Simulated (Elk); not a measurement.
## Band structure of DyS

```yaml
crystal:
  lattice:
    - [0.00000, 2.75166, 2.75166]
    - [2.75166, 0.00000, 2.75166]
    - [2.75166, 2.75166, 0.00000]
  atoms:
    - { symbol: Dy, position: [0.00000, 0.00000, 0.00000] }
    - { symbol: S, position: [0.50000, 0.50000, 0.50000] }
```

Atoms are numbered in the order listed.

Conventional cell: a = 5.503 Å, b = 5.503 Å, c = 5.503 Å, α = 90.00°, β = 90.00°, γ = 90.00°. Around Dy (atom 1) lie 6 S at 2.75 Å. S (atom 2) has 6 Dy at 2.75 Å as nearest neighbours.

Structure from Materials Project entry mp-2470 (possibly hypothetical), not relaxed further.

Where the f shell is localised, expect the real compound to differ from this run without U.

Runs of this kind can end on a higher state of the open shell or of the magnetic order, so this needn't be the ground state of the method.

Spin–orbit coupling is left out, though it moves levels of the heavy atoms by tenths of an eV or more.

All numbers below come from DFT, PBE, all-electron APW+lo, Dirac cores, scalar-relativistic bands (Elk 11.2.3 with local patches).

Sampling and basis: a Γ-centred 10×10×10 k mesh, Fermi–Dirac smearing of 0.0816 eV, R·Kmax = 8 on the mean sphere radius, lmax = 10, spin-polarised from start moments Dy1 up, ending with a cell moment of 4.42 μB; Elk's stock basis has no local orbital for empty d or f shells, so empty levels can lie too high; no run of a second program bears this one out, and levels, gaps and moments can depend on Elk's basis and start.

Points in fractions of the reciprocal vectors of this cell: Γ (0, 0, 0), X (0.5, 0, 0.5), U (0.625, 0.25, 0.625), K (0.375, 0.375, 0.75), L (0.5, 0.5, 0.5), W (0.5, 0.25, 0.75). The path joins them by straight lines in the order Γ–X–U–K–Γ–L–W–X; legs that retrace an earlier one aren't tabulated. Energies are in eV from the Fermi level.

(1) Is there a gap?

(2) List the levels between -8 and 6 eV at the symmetry points.

Results:

(1) none: bands cross the Fermi level, a metal.

(2) 
Γ spin-up: -4.03 (×3), -3.38, -3.26 (×3), -2.09 (×3), 0.60 (×3), 1.57 (×2), 1.69
Γ spin-down: -3.23 (×3), -0.11, 0.16 (×3), 0.51 (×3), 0.87 (×3), 1.70, 1.97 (×2)
X spin-up: -4.86, -4.13 (×2), -3.34, -3.30 (×2), -3.29 (×2), -2.65 (×2), -1.67, 2.98, 3.63, 5.15 (×2), 5.33
X spin-down: -4.75, -3.66 (×2), -1.56, 0.02, 0.03, 0.07 (×2), 0.10, 0.34 (×2), 3.48, 3.88, 5.78 (×2), 5.90
U spin-up: -5.17, -4.78, -4.41, -3.34, -3.30, -3.29 (×2), -3.27, -3.26, -3.05, 0.22, 4.01, 4.33, 4.39, 4.91, 5.99
U spin-down: -5.06, -4.67, -4.20, -0.42, -0.02, 0.01, 0.06 (×2), 0.11, 0.20, 0.86, 4.37, 4.82, 4.87, 5.44
K spin-up: -5.17, -4.78, -4.41, -3.34, -3.30, -3.29, -3.29, -3.27, -3.25, -3.05, 0.22, 4.01, 4.33, 4.39, 4.91, 5.99
K spin-down: -5.06, -4.67, -4.20, -0.42, -0.02, 0.01, 0.06 (×2), 0.11, 0.20, 0.86, 4.37, 4.82, 4.87, 5.44
L spin-up: -6.69, -4.79 (×2), -3.36 (×2), -3.35, -3.28 (×2), -3.26 (×2), 3.05, 3.63, 3.91 (×2)
L spin-down: -6.66, -4.73 (×2), -0.17, -0.04 (×2), 0.07 (×2), 0.12, 0.17, 3.24, 3.94, 4.41 (×2)
W spin-up: -5.13, -4.65 (×2), -3.32 (×2), -3.29, -3.27 (×2), -3.26, -3.17, 1.73 (×2), 3.62, 4.63, 5.18
W spin-down: -5.02, -4.52 (×2), -0.13 (×2), 0.05 (×2), 0.07, 0.11, 0.17, 2.11 (×2), 4.02, 5.17, 5.81

Time and hardware: the Elk run behind this (2 atoms in its input) took 4.5 min of wall time on one thread (processor not recorded).
